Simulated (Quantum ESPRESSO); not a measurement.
# CSO under changes of volume

One of the cells (25.353 Å³/atom); the others are scaled copies at fixed shape and fractional positions:

```
S O C
1.0
     3.29399    1.90179    2.02352
    -3.29399    1.90179    2.02352
     0.00000   -3.80357    2.02352
S O C
1 1 1
Direct
  0.54100 0.54100 0.54100
  0.99149 0.99149 0.99149
  0.79770 0.79770 0.79770
```

The cell comes from a database or a generator and needn't be the stable form of this composition.

```yaml
Program: Quantum ESPRESSO 7.5
Functional: LDA
Potentials_or_basis: GBRV 1.5 LDA
Cutoff: 612 eV
Density_cutoff: 4898 eV
k_mesh: 7 × 7 × 7
Occupations: fermi-dirac, width 0.05 eV
Spin: no spin polarisation
```

```tsv
volume (Å³/atom)	energy over the lowest point (meV/atom)	pressure (GPa)	gap on the mesh (eV)
23.831	4.17	2.0	4.92
24.338	0.00	0.5	4.88
24.845	0.49	-0.9	4.83
25.353	5.19	-2.2	4.79
25.860	13.71	-3.3	4.74
26.367	25.67	-4.4	4.70
26.874	?	?	?
```

**Question.** What does the run at 26.874 Å³/atom give?

**Answer.** Energy over the lowest point 40.73 meV/atom; pressure -5.3 GPa; gap on the mesh 4.66 eV.

Worked out: A Birch-Murnaghan fit of order 3 (a polynomial in V^(-2/3)) to the other rows has its minimum at 24.53 Å³/atom with B0 = V·E''(V) = 68 GPa and B' = 3.8 at fixed shape and positions, which overstates the stiffness. It gives 40.76 meV/atom at 26.874 Å³/atom, against the run's 40.73, and -dE/dV = -5.2 GPa, against -5.3. A straight line through the other rows of the gap, of slope -2.2 eV per unit of ln V, extrapolates to 4.66 eV, against the run's 4.66.

Energies are extrapolated to zero smearing.

Caveats: an odd mesh through Γ misses points on the zone boundary, where band edges often lie.

Time and hardware: 7 timed runs behind this (LDA single point; inputs of 3 atoms) needed 21 to 24 s of wall time each (median 22 s), on 2 MPI ranks of Intel Xeon Platinum 8488C (Sapphire Rapids). Launch command: `OMP_NUM_THREADS=1 mpirun -n 2 pw.x -nk 2 -in pw.in > pw.out`. The hosts were shared with other jobs.
